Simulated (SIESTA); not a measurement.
# Cr: relaxation of cell and atoms with PBEsol

The system is Cr.

```
Cr
1.0
    -1.48445    1.48445    1.48445
     1.48445   -1.48445    1.48445
     1.48445    1.48445   -1.48445
Cr
1
Direct
  0.00000 0.00000 0.00000
```

| Quantity | Value |
| --- | --- |
| Program | SIESTA 5.4.2 |
| Task | relaxation of cell and atoms |
| Functional | PBEsol |
| Potentials or basis | PseudoDojo 0.4 standard (PBEsol files) |
| Basis | DZP (energy shift 0.003 Ry; two zetas on semicore shells) |
| Grid cutoff | 800 Ry |
| Energy shift | 0.003 Ry |
| k mesh | 9 × 9 × 9 |
| Occupations | fermi-dirac, width 0.05 eV |
| Spin | collinear spin, ferromagnetic start |
| Starting moments | [3.0] μB |
| Target pressure | 5 GPa |
| optimiser | Broyden |
| force tolerance | 0.01 eV/Å |

```json
{"Relaxed volume": "10.98 Å³/atom", "Relaxed cell": "a = 2.425 Å, b = 2.425 Å, c = 2.425 Å, α = 109.47°, β = 109.47°, γ = 109.47°", "Space group after relaxing (to 0.05 Å)": "Im-3m (No. 229)", "Energy change on relaxing (the enthalpy is what falls)": "-229.8 meV/atom", "Ionic steps": "9", "Pressure after relaxing": "5.0 GPa", "Band gap on the k mesh": "none (metal or under the smearing width)", "Net moment": "0.00 μB per cell"}
```

Step by step:
| step | energy change (eV) | largest force (eV/Å) | pressure (GPa) | volume (Å³) |
| --- | --- | --- | --- | --- |
| 1 | 0.0000 | 0.0000 | -33.43 | 13.08 |
| 2 | -0.0207 | 0.0000 | -32.28 | 12.98 |
| 3 | -0.1988 | 0.0000 | 18.48 | 10.55 |
| 4 | -0.2306 | 0.0000 | -4.25 | 11.32 |
| 5 | -0.2199 | 0.0000 | 10.88 | 10.78 |
| 6 | -0.2322 | 0.0000 | 2.05 | 11.08 |
| 7 | -0.2284 | 0.0000 | 6.28 | 10.94 |
| 8 | -0.2304 | 0.0000 | 4.56 | 11.00 |
| 9 | -0.2298 | 0.0000 | 5.04 | 10.98 |

Final structure:
```cif
data_structure
_symmetry_space_group_name_H-M 'P 1'
_symmetry_Int_Tables_number 1
_cell_length_a 2.4250
_cell_length_b 2.4250
_cell_length_c 2.4250
_cell_angle_alpha 109.472
_cell_angle_beta 109.472
_cell_angle_gamma 109.472
_cell_volume 10.98
loop_
_atom_site_label
_atom_site_type_symbol
_atom_site_fract_x
_atom_site_fract_y
_atom_site_fract_z
_atom_site_occupancy
Cr1 Cr 0.00000 0.00000 0.00000 1
```

Wall time 14 min on 1 thread of AMD EPYC 7R43 64-Core Processor (Zen 3), on a shared host, peak memory 0.31 GiB.

Caveat: the starting moments collapsed, and a magnetic state may lie lower; the volume moved by over 15 %; the basis of atomic orbitals isn't converged, which shifts pressures, moduli and gaps.
